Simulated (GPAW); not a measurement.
# ZnS (F-43m) in GPAW: a series of runs

One crystal, ZnS, is run at these levels: OLYP, RPBE+D3, PBE, PBE+D4; tasks: equation of state, band structure.

All numbers are computed with GPAW 26.7.0; they aren't measurements. Logs are shortened: lines on timing, memory, paths and dates and some standing lists are left out, and cuts for length are marked. The log counts tension as positive stress, the text compression.

**The experiment to reproduce.**

From “Electronic, vibrational, and thermodynamic properties of ZnS (zincblende and rocksalt structure)”, 2009, arxiv:0911.5022, for a bulk crystal of ZnS: bulk modulus 76.9 GPa; band gap 3.85 eV (direct) at 19 K.

The results are compared with them further down.

### Step 1. The crystal as given

The structure is cubic, space group F-43m (No. 216). Conventional cell: a = 5.404 Å, b = 5.404 Å, c = 5.404 Å, α = 90.00°, β = 90.00°, γ = 90.00°. Zn (site symmetry -43m) is surrounded by 4 S at 2.34 Å. Around S (site symmetry -43m) lie 4 Zn at 2.34 Å.

### Step 2. Equation of state, OLYP

run.py reads:

```python
from ase.eos import EquationOfState
from ase.io import Trajectory, read
from ase.units import GPa
from gpaw import GPAW, PW, setup_paths

setup_paths.insert(0, '.')

atoms = read('ZnS.cif')

traj = Trajectory('eos.traj', 'w')
volumes, energies = [], []
for x in [0.94, 0.96, 0.98, 1.0, 1.02, 1.04, 1.06]:
    a = atoms.copy()
    a.set_cell(atoms.cell * x**(1 / 3), scale_atoms=True)
    calc = GPAW(mode=PW(600),
                xc='GGA_X_OPTX+GGA_C_LYP',
                kpts={'size': (7, 7, 7), 'gamma': True},
                occupations={'name': 'fermi-dirac', 'width': 0.05},
                nbands=18,
                convergence={'density': 1e-05, 'energy': 1e-05},
                eigensolver='davidson',
                maxiter=150,
                txt=f'eos-{x:.2f}.txt')
    a.calc = calc
    energies.append(a.get_potential_energy(force_consistent=True))
    volumes.append(a.get_volume())
    p = -a.get_stress()[:3].mean() / GPa
    calc.write(f'eos-{x:.2f}.gpw')
    traj.write(a)
    print(f'{x:.2f} {volumes[-1]:10.4f} A^3 {energies[-1]:14.6f} eV {p:9.3f} GPa', flush=True)

v0, e0, B = EquationOfState(volumes, energies, eos='birchmurnaghan').fit()
print(f'V0 = {v0:.4f} A^3, E0 = {e0:.6f} eV, B0 = {B / GPa:.2f} GPa')
```

ZnS.cif reads:

```cif
data_ZnS
_cell_length_a 3.82120505
_cell_length_b 3.82120505
_cell_length_c 3.82120505
_cell_angle_alpha 60.00000000
_cell_angle_beta 60.00000000
_cell_angle_gamma 60.00000000
_space_group_name_H-M_alt 'P1'
_space_group_name_Hall 'P 1'
_space_group_IT_number 1
loop_
_space_group_symop_operation_xyz
'x,y,z'
loop_
_atom_site_label
_atom_site_type_symbol
_atom_site_symmetry_multiplicity
_atom_site_Wyckoff_symbol
_atom_site_fract_x
_atom_site_fract_y
_atom_site_fract_z
_atom_site_occupancy
Zn1 Zn 1 a 0.7500000000 0.7500000000 0.7500000000 1
S1 S 1 a 0.0000000000 0.0000000000 0.0000000000 1
```

Potentials or basis: PAW data sets generated in the run's folder for this functional, pw.

Started as:

```sh
gpaw-setup -f GGA_X_OPTX+GGA_C_LYP S Zn
OMP_NUM_THREADS=1 python run.py
```

Output:

```text
__  _  _
 | _ |_)|_||  |
 |__||  | ||/\| - 26.7.0

Input parameters:
  mode=PW(ecut=600.0),
  convergence={'density': 1e-05, 'energy': 1e-05},
  eigensolver=Davidson(niter=2),
  kpts=MonkhorstPack(size=(7, 7, 7), gamma=True),
  maxiter=150,
  nbands=18,
  occupations=Occupations(name='fermi-dirac', width=0.05),
  xc=XC(name='GGA_X_OPTX+GGA_C_LYP')

Diagonalizing LCAO Hamiltonian
Converting LCAO to pw mode

                       Zn

       S

Atoms  # Å, Bohr magnetons
|   | symbol |        x |        y |        z |    initial magnetic moments |
|---|--------|----------|----------|----------|-----------------------------|
| 0 |     Zn | 5.614799 | 3.241706 | 2.292232 | ( 0.0000,  0.0000,  0.0000) |
| 1 |      S | 0.000000 | 0.000000 | 0.000000 | ( 0.0000,  0.0000,  0.0000) |

Unit cell  # Å
| periodic |        x |        y |        z |  lengths |    angles |
|----------|----------|----------|----------|----------|-----------|
|      yes | 3.743199 | 0.000000 | 0.000000 | 3.743199 | 60.000000 |
|      yes | 1.871600 | 3.241706 | 0.000000 | 3.743199 | 60.000000 |
|      yes | 1.871600 | 1.080569 | 3.056310 | 3.743199 | 60.000000 |

Number of symmetries: 24
Symmetry operations  # r_c * U_cc + t_c -> r_c
|    | kind |            matrix            |
|----|------|------------------------------|
|  0 |  E   |  1, 0, 0,  0, 1, 0,  0, 0, 1 |
|  1 |  σ   |  1, 0, 0,  0, 0, 1,  0, 1, 0 |
|  2 |  σ   |  1, 0,-1,  0, 1,-1,  0, 0,-1 |
|  3 |  C3  |  1, 0,-1,  0, 0,-1,  0, 1,-1 |
|  4 |  C3  |  1,-1, 0,  0,-1, 1,  0,-1, 0 |
|  5 |  σ   |  1,-1, 0,  0,-1, 0,  0,-1, 1 |
|  6 |  σ   |  0, 1, 0,  1, 0, 0,  0, 0, 1 |
|  7 |  C3  |  0, 1, 0,  0, 0, 1,  1, 0, 0 |
|  8 |  C2  |  0, 1,-1,  1, 0,-1,  0, 0,-1 |
|  9 |  S4  |  0, 1,-1,  0, 0,-1,  1, 0,-1 |
| 10 |  C3  |  0, 0, 1,  1, 0, 0,  0, 1, 0 |
| 11 |  σ   |  0, 0, 1,  0, 1, 0,  1, 0, 0 |
| 12 |  S4  |  0, 0,-1,  1, 0,-1,  0, 1,-1 |
| 13 |  C3  |  0, 0,-1,  0, 1,-1,  1, 0,-1 |
| 14 |  S4  |  0,-1, 1,  1,-1, 0,  0,-1, 0 |
| 15 |  C2  |  0,-1, 1,  0,-1, 0,  1,-1, 0 |
| 16 |  C3  |  0,-1, 0,  1,-1, 0,  0,-1, 1 |
| 17 |  S4  |  0,-1, 0,  0,-1, 1,  1,-1, 0 |
| 18 |  S4  | -1, 1, 0, -1, 0, 1, -1, 0, 0 |
| 19 |  C3  | -1, 1, 0, -1, 0, 0, -1, 0, 1 |
| 20 |  C3  | -1, 0, 1, -1, 1, 0, -1, 0, 0 |
| 21 |  S4  | -1, 0, 1, -1, 0, 0, -1, 1, 0 |
| 22 |  σ   | -1, 0, 0, -1, 1, 0, -1, 0, 1 |
| 23 |  C2  | -1, 0, 0, -1, 0, 1, -1, 1, 0 |

BZ-sampling:
  Number of BZ points: 343
  Number of IBZ points: 20

  Monkhorst-Pack size: [7, 7, 7]
  Monkhorst-Pack shift: [0, 0, 0]

K-points  # in reciprocal-cell coordinates
|     |                                coordinates |     weight |
|-----|--------------------------------------------|------------|
|   0 | (  0.00000000,   0.00000000,   0.00000000) | 0.00291545 |
|   1 | (  0.14285714,   0.14285714,   0.00000000) | 0.01749271 |
|   2 | (  0.14285714,   0.14285714,   0.14285714) | 0.02332362 |
|   3 | (  0.28571429,   0.14285714,   0.14285714) | 0.03498542 |
|   4 | (  0.28571429,   0.28571429,   0.00000000) | 0.01749271 |
|   5 | (  0.28571429,   0.28571429,   0.14285714) | 0.06997085 |
|   6 | (  0.28571429,   0.28571429,   0.28571429) | 0.02332362 |
|   7 | (  0.42857143,  -0.28571429,  -0.28571429) | 0.03498542 |
|   8 | (  0.42857143,   0.28571429,  -0.42857143) | 0.13994169 |
|   9 | (  0.42857143,   0.28571429,  -0.28571429) | 0.06997085 |
| ... |                                            |            |
|  19 | (  0.42857143,   0.42857143,   0.42857143) | 0.02332362 |

Plane wave coefficients: 1259
Cutoff: 600.0 eV

Spin-components: 1 (collinear spins)
Bands:           18
Projectors:      11
Spin-degeneracy: 2
Datatype:        complex128

Parallelization:
  kpt:    1
  domain: 1
  band:   1

Density:
  Valence electrons: 18.0
  Components: 1
  Grid points: [24 24 24]
  Charge: 0.0  # |e|

Potential:
  Grid points: [24 24 24]

species:
  Zn:
    name:    Zinc
    Z:       30.0
    valence: 12
    core:    18
    charge:  0.0  # [|e|]
    compensation charges:
      type: gauss
      rc: 0.37  # [Å]
      lmax: 2
    cutoffs:
      filter: 2.14  # [Å]
      core: 2.28  # [Å]
    projectors
    | kind |    occ | energy [eV] | rcut [Å] |
    |------|--------|-------------|----------|
    |   4s |  2.000 |      -5.638 |    1.286 |
    |   4p |  0.000 |      -1.044 |    1.270 |
    |   3d | 10.000 |     -10.222 |    1.180 |
    |    s |        |      21.574 |    1.286 |
    |    p |        |      26.167 |    1.270 |
    |    d |        |      16.989 |    1.180 |

    Using partial waves for Zn as LCAO basis

  S:
    name:    Sulfur
    Z:       16.0
    valence: 6
    core:    10
    charge:  0.0  # [|e|]
    compensation charges:
      type: gauss
      rc: 0.24  # [Å]
      lmax: 2
    cutoffs:
      filter: 1.77  # [Å]
      core: 1.62  # [Å]
    projectors
    | kind |    occ | energy [eV] | rcut [Å] |
    |------|--------|-------------|----------|
    |   3s |  2.000 |     -17.189 |    0.974 |
    |   3p |  4.000 |      -6.908 |    0.979 |
    |    s |        |      10.022 |    0.974 |
    |    p |        |      20.303 |    0.979 |
    |    d |        |       0.000 |    0.900 |

    Using partial waves for S as LCAO basis

Reference energy: -59744.948944  # eV

eigensolver:
  Davidson
  Converge bands: occupied
  niter=2

density mixing:
  MSR1-Mixer
  Pratt-step length: 0.05
  Maximum mixing coefficient: 0.75
  Old densities: 10
  SVD Regularization: 0.005
  Good broyden scale: 1.0
  Trust region scale: 1.0
  Backstep threshold: 4.0
  History deletion threshold: 6.0
  Fourier metric: weight=20.0, sigma=0.015

occupation numbers:
  Fermi-Dirac:
    width: 0.0500  # eV

poisson solver:
  ecut: 4800.0  # eV

xc functional:
  name: GGA_X_OPTX+GGA_C_LYP with 2 nearest neighbor stencil

convergence criteria:
- Maximum integral of absolute [dens]ity change: 1e-05 electrons / valence electron
- Maximum [total energy] change in last 3 cyles: 1e-05 eV / valence electron
- Maximum integral of absolute [eigenst]ate change: 4e-08 eV^2 / valence electron
maximum number of iterations: 150

SCF iterations
|iter     | |      energy | eigst |  dens |
|---------|-|-------------|-------|-------|
|iter:   1| |   -5.820344 | +0.41 |       |
|iter:   2| |   -5.831231 | -0.44 | -1.16 |
|iter:   3| |   -5.590030 | -1.10 | -1.20 |
|iter:   4| |   -5.598941 | -1.82 | -1.76 |
|iter:   5| |   -5.602933 | -2.90 | -2.20 |
|iter:   6| |   -5.603419 | -3.67 | -2.79 |
|iter:   7| |   -5.603516 | -4.38 | -3.52 |
|iter:   8| |   -5.603558c| -4.87 | -3.75 |
|iter:   9| |   -5.603560c| -5.92 | -4.30 |
|iter:  10| |   -5.603560c| -6.65 | -4.75 |
|iter:  11| |   -5.603560c| -7.84c| -5.20c|

Converged in 11 steps
Energy contributions relative to reference atoms: (reference = -59744.948944)

Energy contributions:
  Kinetic:          12.735793
  Coulomb:          -9.901972
  Zero:              0.061148
  External:          0.000000
  Xc:               -8.498530
  Entropy:          -0.000000
  Spinorbit:         0.000000
  ----------------------------
  Free energy:      -5.603560
  Extrapolated:     -5.603560

dipole moment: (-20.153002, -11.635341, -8.227429)  # |e|*Ang

Fermi level: 5.852
Eigenvalues  # (at kpt = [0.000, 0.000, 0.000])
| band index |      eig [eV] | occ [0-2] |
|------------|---------------|-----------|
|          0 |        -8.885 |     2.000 |
|          1 |        -2.113 |     2.000 |
|          2 |        -2.113 |     2.000 |
|          3 |        -2.113 |     2.000 |
|          4 |        -1.591 |     2.000 |
|          5 |        -1.591 |     2.000 |
|          6 |         4.588 |     2.000 |
|          7 |         4.588 |     2.000 |
|          8 |         4.588 |     2.000 |
|          9 |         7.452 |     0.000 |
|         10 |        11.136 |     0.000 |
|         11 |        11.136 |     0.000 |
|         12 |        11.136 |     0.000 |
|         13 |        16.344 |     0.000 |
|         14 |        16.344 |     0.000 |
|         15 |        17.620 |     0.000 |
|         16 |        19.869 |     0.000 |
|         17 |        19.870 |     0.000 |

Gap: 2.865 eV
Transition (v -> c):
  (s=0, k=0, n=8, [0.00, 0.00, 0.00]) -> (s=0, k=0, n=9, [0.00, 0.00, 0.00])
No difference between direct/indirect transitions

Stress tensor  # eV/Ang^3
|         x |         y |         z |
|-----------|-----------|-----------|
| -0.065571 |  0.000000 |  0.000000 |
|  0.000000 | -0.065571 | -0.000000 |
|  0.000000 |  0.000000 | -0.065571 |

# Writing to eos-0.94.gpw (mode='')
```

Wall time 62 s (1 thread of Arm Neoverse V2, shared host); peak memory 0.22 GiB.

Results:

```yaml
Equilibrium_volume: "21.21 Å³/atom (rough: see the caveat)"
Bulk_modulus: 59 GPa (rough)
```

Energy against volume, from the lowest point:
```csv
volume (Å³/atom),energy (meV/atom)
18.543,77.44
18.938,53.98
19.332,35.31
19.727,20.96
20.121,10.54
20.516,3.67
20.910,0.00
```

Caveat: the minimum lies near or beyond the end of the volumes run.

### Step 3. Equation of state, RPBE+D3

Edit run.py of step 2 so:

```diff
@@ -1 +1,2 @@
+from ase.calculators.mixing import SumCalculator
 from ase.eos import EquationOfState
@@ -3,7 +4,6 @@
 from ase.units import GPa
-from gpaw import GPAW, PW, setup_paths
+from dftd3.ase import DFTD3
+from gpaw import GPAW, PW
 
-setup_paths.insert(0, '.')
-
-atoms = read('ZnS.cif')
+atoms = read('ZnS.xyz')
 
@@ -15,3 +15,3 @@
     calc = GPAW(mode=PW(600),
-                xc='GGA_X_OPTX+GGA_C_LYP',
+                xc='RPBE',
                 kpts={'size': (7, 7, 7), 'gamma': True},
@@ -20,7 +20,6 @@
                 convergence={'density': 1e-05, 'energy': 1e-05},
-                eigensolver='davidson',
                 maxiter=150,
                 txt=f'eos-{x:.2f}.txt')
-    a.calc = calc
-    energies.append(a.get_potential_energy(force_consistent=True))
+    a.calc = SumCalculator([calc, DFTD3(method='rpbe', damping='d3zero')])
+    energies.append(a.get_potential_energy())
     volumes.append(a.get_volume())
```

ZnS.xyz reads:

```xyz
2
Lattice="0.0000000000 2.7020000000 2.7020000000 2.7020000000 0.0000000000 2.7020000000 2.7020000000 2.7020000000 0.0000000000" Properties=species:S:1:pos:R:3 pbc="T T T"
Zn     4.0530000000      4.0530000000      4.0530000000
S      0.0000000000      0.0000000000      0.0000000000
```

Potentials or basis: the program's PAW data sets (release 1.2.1) made for this functional, pw.

Started as:

```sh
OMP_NUM_THREADS=1 python run.py
```

It took 66 s on 1 thread of Arm Neoverse V2, shared host; peak memory 0.22 GiB.

Results (log left out):

```
Equilibrium volume                      : 19.68 Å³/atom
Bulk modulus                            : 73 GPa
Pressure derivative of the bulk modulus : 4.7
```

Energy against volume, from the lowest point:
```csv
volume (Å³/atom),energy (meV/atom)
18.543,16.58
18.938,6.75
19.332,1.39
19.727,0.00
20.121,2.19
20.516,7.54
20.910,15.71
```

### Step 4. Band structure, PBE

run.py reads:

```python
from ase.dft.bandgap import bandgap
from ase.io import write
from ase.spacegroup import crystal
from ase.units import GPa
from gpaw import GPAW, PW, setup_paths

setup_paths.insert(0, '.')

# Zn 4c
# S 4a
atoms = crystal(['Zn', 'S'],
                basis=[[0.25, 0.25, 0.25],
                       [0.0, 0.0, 0.0]],
                spacegroup=216, setting=1,  # F-43m
                cellpar=[5.404, 5.404, 5.404, 90.0, 90.0, 90.0],
                primitive_cell=True)

calc = GPAW(mode=PW(1100),
            xc='PBE',
            kpts={'size': (7, 7, 7), 'gamma': True},
            occupations={'name': 'fermi-dirac', 'width': 0.05},
            setups='sg15',
            nbands=-9,
            convergence={'density': 1e-05, 'energy': 1e-05},
            maxiter=150,
            txt='gpaw.txt')
atoms.calc = calc
energy = atoms.get_potential_energy()
forces = atoms.get_forces()
stress = atoms.get_stress()
calc.write('gs.gpw')
write('result.traj', atoms)
print(f'Energy: {energy:.6f} eV')
print('Forces (eV/A):')
print(forces.round(4))
print('Stress (GPa):', (stress / GPa).round(3))
print('Fermi level:', round(calc.get_fermi_level(), 4), 'eV')
print(f'Gap: {bandgap(calc)[0]:.4f} eV, direct: {bandgap(calc, direct=True)[0]:.4f} eV')

path = atoms.cell.bandpath('GXWKGLUWLK,UX', npoints=80, eps=1e-4)
bs_calc = calc.fixed_density(kpts=path, symmetry='off', nbands=-18,
                             convergence={'bands': 'CBM+6.0', 'eigenstates': 1e-6}, txt='bands.txt')
bs = bs_calc.band_structure()
bs.write('bs.json')
print(f'Gap on the path: {bandgap(bs_calc)[0]:.4f} eV')
```

Potentials or basis: SG15 ONCV 1.2, pw.

Started as:

```sh
OMP_NUM_THREADS=1 python run.py
```

It took 98 s on 1 thread of Arm Neoverse V2, shared host; peak memory 0.42 GiB.

Results (log left out):

| Property | Result |
| --- | --- |
| Free energy | -5726.7514 eV |
| Pressure | 1.7 GPa |
| Band gap on the k mesh | 2.11 eV, direct |
| Band gap along the path | 2.11 eV, direct |

Levels at the corners of the path, in eV from the valence-band top:
```tsv
point	band 9	band 10	band 11	band 12	band 13	band 14	band 15	band 16	band 17
Γ	-5.84	-5.84	0.00	0.00	0.00	2.11	6.42	6.42	6.42
X	-5.76	-5.62	-4.55	-2.22	-2.22	3.42	4.10	10.96	11.97
W	-5.87	-5.44	-4.58	-2.74	-2.71	5.71	6.05	7.88	8.25
K	-5.80	-5.49	-4.61	-3.10	-1.80	4.15	5.98	9.39	9.79
Γ	-5.84	-5.84	0.00	0.00	0.00	2.11	6.42	6.42	6.42
L	-5.80	-5.63	-5.29	-0.86	-0.86	3.32	6.95	6.95	8.87
U	-5.80	-5.49	-4.61	-3.10	-1.80	4.15	5.98	9.39	9.79
W	-5.87	-5.44	-4.58	-2.74	-2.71	5.71	6.05	7.88	8.25
L	-5.80	-5.63	-5.29	-0.86	-0.86	3.32	6.95	6.95	8.87
K	-5.80	-5.49	-4.61	-3.10	-1.80	4.15	5.98	9.39	9.79
U	-5.80	-5.49	-4.61	-3.10	-1.80	4.15	5.98	9.39	9.79
X	-5.76	-5.62	-4.55	-2.22	-2.22	3.42	4.10	10.96	11.97
```

[end of part 1 of 2]
